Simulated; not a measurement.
# Single point on Cs₂TiF₆

System: Cs₂TiF₆, its published cell sheared and its atoms displaced.

PBE, LAPW, all electrons, scalar relativity, no spin–orbit coupling, point nucleus. Coarse mesh: 1×1×2 (shift 0.0, 0.0, 0.5 mesh steps), σ = 0.15 eV (Fermi–Dirac). In metals such a mesh can move stress, forces and moments by their own size. The run is spin-unpolarised. Atoms are numbered as listed.

Lattice in Å, fractional positions:
```yaml
crystal:
  lattice:
    - [6.21697, -0.10901, 0.05350]
    - [-3.20289, 5.46464, -0.14864]
    - [0.04309, -0.11336, 5.00645]
  atoms:
    - { symbol: Ti, position: [0.69379, 0.57867, 0.09065] }
    - { symbol: Cs, position: [0.37264, 0.89386, 0.39328] }
    - { symbol: Cs, position: [0.03550, 0.24576, 0.77390] }
    - { symbol: F, position: [0.80866, 0.40650, 0.30654] }
    - { symbol: F, position: [0.82931, 0.85902, 0.32077] }
    - { symbol: F, position: [0.40128, 0.44489, 0.28751] }
    - { symbol: F, position: [0.53285, 0.66712, 0.89292] }
    - { symbol: F, position: [0.96708, 0.71136, 0.91702] }
    - { symbol: F, position: [0.53092, 0.26958, 0.89565] }
```

Forces (eV/Å): Ti1 (-0.092, -3.698, 3.764); Cs2 (-0.162, 0.204, 0.347); Cs3 (-0.160, -0.066, -0.257); F4 (0.075, 0.382, -0.124); F5 (0.097, 0.550, 0.217); F6 (-1.097, -0.717, 1.177); F7 (-2.435, 1.885, -2.370); F8 (3.534, 1.951, -2.444); F9 (0.240, -0.491, -0.310).

Stress xx yy zz yz xz xy in GPa, positive in compression: 13.75 7.84 7.85 -2.26 -1.57 1.86.

- All-electron free energy E − TS (its zero hangs on the relativistic scheme and nucleus): -463344.579 eV
- Pressure: 9.81 GPa
- Largest force: 5.278 eV/Å
